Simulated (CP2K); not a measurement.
# SnP (I4mm) in CP2K: convergence with k mesh

Aim: find how far k mesh must go before the results for SnP settle, at PBE. This setting moves, with any that are tied to it; all else stays.

Everything below comes from runs of CP2K 2026.2. Logs are shortened: lines on timing, memory, paths and dates and some standing lists are left out, and cuts for length are marked.

### Step 1. The structure

The structure is tetragonal, space group I4mm (No. 107). The conventional cell has a = 3.841 Å, b = 3.841 Å, c = 6.070 Å, α = 90.00°, β = 90.00°, γ = 90.00°. Sn (site symmetry 4mm) has 5 P at 2.61 to 2.75 Å as nearest neighbours. Around P (site symmetry 4mm) lie 5 Sn at 2.61 to 2.75 Å.

The cell comes from a database or a generator and needn't be the stable form of this composition.

### Step 2. With k mesh 3 × 3 × 3

Contents of snp_converge.inp:

```
&GLOBAL
  PROJECT snp_converge
  RUN_TYPE ENERGY_FORCE
  PRINT_LEVEL LOW
&END GLOBAL
&FORCE_EVAL
  METHOD QS
  STRESS_TENSOR ANALYTICAL
  &DFT
    BASIS_SET_FILE_NAME BASIS_MOLOPT_UZH
    POTENTIAL_FILE_NAME POTENTIAL_UZH
    &MGRID
      CUTOFF 450
      REL_CUTOFF 60
      NGRIDS 5
    &END MGRID
    &QS
      METHOD GPW
      EPS_DEFAULT 1.0E-10
    &END QS
    &KPOINTS
      SCHEME MONKHORST-PACK 3 3 3
      GAMMA_CENTERED T
      SYMMETRY T
      SYMMETRY_BACKEND SPGLIB
    &END KPOINTS
    &SCF
      SCF_GUESS ATOMIC
      EPS_SCF 1.0E-6
      MAX_SCF 100
      ADDED_MOS 10
      CHOLESKY OFF
      EPS_EIGVAL 1.0E-7
      &DIAGONALIZATION ON
        ALGORITHM STANDARD
      &END DIAGONALIZATION
      &MIXING ON
        METHOD BROYDEN_MIXING
        ALPHA 0.4
        BETA 1.5
        NBUFFER 8
      &END MIXING
      &SMEAR ON
        METHOD FERMI_DIRAC
        ELECTRONIC_TEMPERATURE 1160.45
      &END SMEAR
    &END SCF
    &XC
      &XC_FUNCTIONAL PBE
      &END XC_FUNCTIONAL
    &END XC
    &PRINT
      &KPOINTS ON
      &END KPOINTS
      &MULLIKEN ON
      &END MULLIKEN
      &MO ON
        ENERGIES T
        OCCUPATION_NUMBERS T
        &EACH
          QS_SCF 0
        &END EACH
        ADD_LAST NUMERIC
      &END MO
    &END PRINT
  &END DFT
  &SUBSYS
    &CELL
      A 4.0727022331 0.0000000000 0.0000000000
      B 0.4508175325 4.0476742744 0.0000000000
      C -2.2617598828 -2.0238371372 2.7157740985
      PERIODIC XYZ
    &END CELL
    &COORD
      SCALED
      Sn  0.0006089000 0.0006089000 0.0000000000
      P   0.5713921000 0.5713921000 0.0000000000
    &END COORD
    &KIND Sn
      BASIS_SET TZVP-MOLOPT-PBE-GTH-q4
      POTENTIAL GTH-PBE-q4
    &END KIND
    &KIND P
      BASIS_SET TZVP-MOLOPT-PBE-GTH-q5
      POTENTIAL GTH-PBE-q5
    &END KIND
    &PRINT
      &ATOMIC_COORDINATES ON
      &END ATOMIC_COORDINATES
      &CELL ON
      &END CELL
    &END PRINT
  &END SUBSYS
  &PRINT
    &FORCES ON
    &END FORCES
    &STRESS_TENSOR ON
    &END STRESS_TENSOR
  &END PRINT
&END FORCE_EVAL
```

Potentials or basis: POTENTIAL_UZH Sn GTH-PBE-q4, P GTH-PBE-q5; TZVP-MOLOPT-PBE-GTH basis.

The run is started by

```
OMP_NUM_THREADS=1 cp2k.psmp -i snp_converge.inp -o snp_converge.out
```

snp_converge.out:

```text

 CP2K| version string:                                       CP2K version 2026.2
 CP2K| Input file name                                          snp_converge.inp

 GLOBAL| Force Environment number                                              1
 GLOBAL| Basis set file name                                    BASIS_MOLOPT_UZH
 GLOBAL| Potential file name                                       POTENTIAL_UZH
 GLOBAL| MM Potential file name                                     MM_POTENTIAL
 GLOBAL| Coordinate file name                                      __STD_INPUT__
 GLOBAL| Method name                                                        CP2K
 GLOBAL| Project name                                               snp_converge
 GLOBAL| Run type                                                   ENERGY_FORCE
 GLOBAL| FFT library                                                       FFTW3
[... 8 lines left out ...]
 GLOBAL| CPU model name                                                  UNKNOWN

 CELL| Volume [angstrom^3]:                                            44.769460
 CELL| Vector a [angstrom]:       4.073     0.000     0.000   |a| =     4.072702
 CELL| Vector b [angstrom]:       0.451     4.048     0.000   |b| =     4.072702
 CELL| Vector c [angstrom]:      -2.262    -2.024     2.716   |c| =     4.072702
 CELL| Angle (b,c), alpha [degree]:                                   123.734566
 CELL| Angle (a,c), beta  [degree]:                                   123.734566
 CELL| Angle (a,b), gamma [degree]:                                    83.644764
 CELL| Numerically orthorhombic:                                              NO
 CELL| Periodicity                                                           XYZ

 CELL_REF| Volume [angstrom^3]:                                        44.769460
 CELL_REF| Vector a [angstrom     4.073     0.000     0.000   |a| =     4.072702
 CELL_REF| Vector b [angstrom     0.451     4.048     0.000   |b| =     4.072702
 CELL_REF| Vector c [angstrom    -2.262    -2.024     2.716   |c| =     4.072702
 CELL_REF| Angle (b,c), alpha [degree]:                               123.734566
 CELL_REF| Angle (a,c), beta  [degree]:                               123.734566
 CELL_REF| Angle (a,b), gamma [degree]:                                83.644764
 CELL_REF| Numerically orthorhombic:                                          NO
 CELL_REF| Periodicity                                                       XYZ

[... 9 lines left out ...]

  Total number of            - Atomic kinds:                                   2
                             - Atoms:                                          2
                             - Shell sets:                                     2
                             - Shells:                                        14
                             - Primitive Cartesian functions:                  8
                             - Cartesian basis functions:                     36
                             - Spherical basis functions:                     34

  Maximum angular momentum of- Orbital basis functions:                        2
                             - Local part of the GTH pseudopotential:          0
                             - Non-local part of the GTH pseudopotential:      4

 MODULE QUICKSTEP: ATOMIC COORDINATES IN ANGSTROM

[... 76 lines left out ...]

  *** SCF run converged in    14 steps ***

  Electronic density on regular grids:         -9.0000000000       -0.0000000000
  Core density on regular grids:                8.9999999975       -0.0000000025
  Total charge density on r-space grids:       -0.0000000026
  Total charge density g-space grids:          -0.0000000026

  Overlap energy of the core charge distribution:               0.00000000017355
  Self energy of the core charge distribution:                -23.85638714117952
  Core Hamiltonian energy:                                      5.12775768323519
  Hartree energy:                                              11.38520462170946
  Exchange-correlation energy:                                 -2.73122846392120
  Electronic entropic energy:                                  -0.00116811543277
  Fermi energy:                                                 0.18290815148985

  Total energy:                                               -10.07582141553312
  Total energy (extrapolated to T->0):                        -10.07523735781674

 MO| EIGENVALUES AND OCCUPATION NUMBERS FOR K POINT 1
 MO|
 MO|  Index      Eigenvalue [a.u.]        Eigenvalue [eV]             Occupation
 MO|      1              -0.162355              -4.417902               2.000000
 MO|      2              -0.055655              -1.514441               2.000000
 MO|      3               0.027963               0.760910               2.000000
 MO|      4               0.117759               3.204395               2.000000
 MO|      5               0.163783               4.456775               1.989072
 MO|      6               0.347176               9.447138               0.000000
 MO|      7               0.394956              10.747302               0.000000
 MO|      8               0.473110              12.873989               0.000000
 MO|      9               0.526373              14.323331               0.000000
 MO|     10               0.634348              17.261486               0.000000
 MO|     11               0.716723              19.503012               0.000000
 MO|     12               0.763764              20.783078               0.000000
 MO|     13               0.825332              22.458416               0.000000
[... 95 lines left out ...]
 MO|      4               0.162243               4.414850               1.992801
 MO|      5               0.178468               4.856353               1.539998
 MO|      6               0.358372               9.751785               0.000000
 MO|      7               0.401056              10.913288               0.000000
 MO|      8               0.401056              10.913292               0.000000
 MO|      9               0.460109              12.520207               0.000000
 MO|     10               0.544871              14.826702               0.000000
 MO|     11               0.580691              15.801404               0.000000
 MO|     12               0.583170              15.868864               0.000000
 MO|     13               0.583170              15.868866               0.000000
 MO|     14               0.696713              18.958525               0.000000
 MO|     15               1.046031              28.463956               0.000000
 MO| Sum:                                                               9.525575
 MO| E(Fermi):            0.182908 a.u.          4.977184 eV

 !-----------------------------------------------------------------------------!
                     Mulliken Population Analysis

 #  Atom  Element  Kind  Atomic population                           Net charge
       1     Sn       1          3.483099                              0.516901
       2     P        2          5.516901                             -0.516901
 # Total charge                              9.000000                 -0.000000

 !-----------------------------------------------------------------------------!

 ENERGY| Total FORCE_EVAL ( QS ) energy [hartree]            -10.075822027351320

 FORCES| Atomic forces [hartree/bohr]
 FORCES|   Atom     x               y               z               |f|
 FORCES|      1  1.18894829E-03  1.06388028E-03 -3.54440983E-10   1.59544328E-03
 FORCES|      2 -1.18926274E-03 -1.06416161E-03 -1.02692767E-09   1.59586522E-03
 FORCES| Sum    -3.14449009E-07 -2.81334943E-07 -1.38136865E-09
 FORCES| Total atomic force                                       4.21935348E-07

 STRESS| Analytical stress tensor [bar]
 STRESS|                        x                   y                   z
 STRESS|      x        3.64813550441E+04   7.82057078581E+03  -2.69704085853E-04
 STRESS|      y        7.82057078581E+03   3.47388871440E+04  -1.20279280707E-02
 STRESS|      z       -2.69704085853E-04  -1.20279280707E-02   2.77410670775E+04
 STRESS| 1/3 Trace                                             3.29871030885E+04
 STRESS| Determinant                                           3.34601751289E+13

 STRESS| Eigenvectors and eigenvalues of the analytical stress tensor [bar]
 STRESS|                        1                   2                   3
 STRESS| Eigenvalues   2.77410663401E+04   2.77411717101E+04   4.34790712153E+04
 STRESS|      x          -0.055780871379     -0.664476880124      0.745224107345
 STRESS|      y           0.062340870266      0.742612002370      0.666814089406
 STRESS|      z           0.996494912322     -0.083653390350     -0.000000522390
```

Run time: 18 s. Hardware: 1 thread of Arm Neoverse V1, shared host; peak memory 0.26 GiB.

What came out:

```yaml
Free_energy: -274.1771 eV
Pressure: 3.3 GPa
Largest_force: 0.082 eV/Å
Band_gap_on_the_k_mesh: none (metal or under the smearing width)
Mulliken_charges: Sn +0.52; P -0.52 e
```

### Step 3. With k mesh 4 × 4 × 4

Changes to snp_converge.inp since step 2:

```diff
@@ -21,3 +21,3 @@
     &KPOINTS
-      SCHEME MONKHORST-PACK 3 3 3
+      SCHEME MONKHORST-PACK 4 4 4
       GAMMA_CENTERED T
```

Potentials or basis: POTENTIAL_UZH Sn GTH-PBE-q4, P GTH-PBE-q5; TZVP-MOLOPT-PBE-GTH basis.

The run is started by

```
OMP_NUM_THREADS=1 cp2k.psmp -i snp_converge.inp -o snp_converge.out
```

It took 17 s on 1 thread of Arm Neoverse V1, shared host; peak memory 0.27 GiB.

Results:

```
Free energy            : -274.2479 eV
Pressure               : 2.8 GPa
Largest force          : 0.209 eV/Å
Band gap on the k mesh : none (metal or under the smearing width)
Mulliken charges       : Sn +0.51; P -0.51 e
```

### Step 4. With k mesh 5 × 5 × 5

Changes to snp_converge.inp since step 3:

```diff
@@ -21,3 +21,3 @@
     &KPOINTS
-      SCHEME MONKHORST-PACK 4 4 4
+      SCHEME MONKHORST-PACK 5 5 5
       GAMMA_CENTERED T
```

The run is started by

```
OMP_NUM_THREADS=1 cp2k.psmp -i snp_converge.inp -o snp_converge.out
```

Run time: 17 s. Hardware: 1 thread of Arm Neoverse V1, shared host; peak memory 0.27 GiB.

Results:

```yaml
Free_energy: -274.2437 eV
Pressure: 2.6 GPa
Largest_force: 0.113 eV/Å
Band_gap_on_the_k_mesh: none (metal or under the smearing width)
Mulliken_charges: Sn +0.49; P -0.49 e
```

### Step 5. With k mesh 6 × 6 × 6

Changes to snp_converge.inp since step 4:

```diff
@@ -21,3 +21,3 @@
     &KPOINTS
-      SCHEME MONKHORST-PACK 5 5 5
+      SCHEME MONKHORST-PACK 6 6 6
       GAMMA_CENTERED T
```

The run is started by

```
OMP_NUM_THREADS=1 cp2k.psmp -i snp_converge.inp -o snp_converge.out
```

It took 18 s on 1 thread of Arm Neoverse V1, shared host; peak memory 0.27 GiB.

Results:

```yaml
Free_energy: -274.2378 eV
Pressure: 2.9 GPa
Largest_force: 0.151 eV/Å
Band_gap_on_the_k_mesh: none (metal or under the smearing width)
Mulliken_charges: Sn +0.49; P -0.49 e
```

### Step 6. With k mesh 7 × 7 × 7

Changes to snp_converge.inp since step 5:

```diff
@@ -21,3 +21,3 @@
     &KPOINTS
-      SCHEME MONKHORST-PACK 6 6 6
+      SCHEME MONKHORST-PACK 7 7 7
       GAMMA_CENTERED T
```

Potentials or basis: POTENTIAL_UZH Sn GTH-PBE-q4, P GTH-PBE-q5; TZVP-MOLOPT-PBE-GTH basis.

The run is started by

```
OMP_NUM_THREADS=1 cp2k.psmp -i snp_converge.inp -o snp_converge.out
```

Wall time 20 s (1 thread of Arm Neoverse V1, shared host); peak memory 0.27 GiB.

What came out:

- Free energy: -274.2431 eV
- Pressure: 3.0 GPa
- Largest force: 0.119 eV/Å
- Band gap on the k mesh: none (metal or under the smearing width)
- Mulliken charges: Sn +0.49; P -0.49 e

### Step 7. With k mesh 8 × 8 × 8

Changes to snp_converge.inp since step 6:

```diff
@@ -21,3 +21,3 @@
     &KPOINTS
-      SCHEME MONKHORST-PACK 7 7 7
+      SCHEME MONKHORST-PACK 8 8 8
       GAMMA_CENTERED T
```

The run is started by

```
OMP_NUM_THREADS=1 cp2k.psmp -i snp_converge.inp -o snp_converge.out
```

Wall time 23 s (1 thread of Arm Neoverse V1, shared host); peak memory 0.27 GiB.

It converged, with:

| Quantity | Value |
| --- | --- |
| Free energy | -274.2583 eV |
| Pressure | 3.2 GPa |
| Largest force | 0.106 eV/Å |
| Band gap on the k mesh | none (metal or under the smearing width) |
| Mulliken charges | Sn +0.49; P -0.49 e |

### Step 8. With k mesh 10 × 10 × 10

Changes to snp_converge.inp since step 7:

```diff
@@ -21,3 +21,3 @@
     &KPOINTS
-      SCHEME MONKHORST-PACK 8 8 8
+      SCHEME MONKHORST-PACK 10 10 10
       GAMMA_CENTERED T
```

The run is started by

```
OMP_NUM_THREADS=1 cp2k.psmp -i snp_converge.inp -o snp_converge.out
```

It took 30 s on 1 thread of Arm Neoverse V1, shared host; peak memory 0.27 GiB.

Results (log left out):

- Free energy: -274.2735 eV
- Pressure: 2.9 GPa
- Largest force: 0.136 eV/Å
- Band gap on the k mesh: none (metal or under the smearing width)
- Mulliken charges: Sn +0.49; P -0.49 e

### Step 9. With k mesh 12 × 12 × 12

Changes to snp_converge.inp since step 8:

```diff
@@ -21,3 +21,3 @@
     &KPOINTS
-      SCHEME MONKHORST-PACK 10 10 10
+      SCHEME MONKHORST-PACK 12 12 12
       GAMMA_CENTERED T
```

Potentials or basis: POTENTIAL_UZH Sn GTH-PBE-q4, P GTH-PBE-q5; TZVP-MOLOPT-PBE-GTH basis.

The run is started by

```
OMP_NUM_THREADS=1 cp2k.psmp -i snp_converge.inp -o snp_converge.out
```

Run time: 40 s. Hardware: 1 thread of Arm Neoverse V1, shared host; peak memory 0.27 GiB.

It converged, with:

```
Free energy            : -274.2725 eV
Pressure               : 2.9 GPa
Largest force          : 0.138 eV/Å
Band gap on the k mesh : none (metal or under the smearing width)
Mulliken charges       : Sn +0.48; P -0.48 e
```

### Step 10. Result

```tsv
k mesh	energy less the tightest run, at zero smearing (meV/atom)	pressure (GPa)	largest force (eV/Å)	SCF cycles	CPU time (s)	peak memory (GiB)
3 × 3 × 3	51.31	3.30	0.082	14	18	0.26
4 × 4 × 4	13.49	2.82	0.209	12	17	0.27
5 × 5 × 5	16.66	2.58	0.113	11	17	0.27
6 × 6 × 6	18.21	2.91	0.151	11	18	0.27
7 × 7 × 7	16.94	2.96	0.119	11	20	0.27
8 × 8 × 8	8.14	3.16	0.106	11	23	0.27
10 × 10 × 10	-1.07	2.94	0.136	11	30	0.27
12 × 12 × 12	0.00	2.90	0.138	11	40	0.27
```

Against the tightest run, the pressure stays within 0.1 GPa from 10 × 10 × 10 on; the largest force stays within 0.005 eV/Å from 10 × 10 × 10 on. Not settled before the last step: the energy (to 1 meV/atom). Meshes of other sizes hit other points, so gaps and Fermi surfaces needn't settle smoothly. The tightest run that finished is the yardstick and may itself not be fully converged.

Caveats: the basis of atomic orbitals isn't converged, which shifts pressures, moduli and gaps.
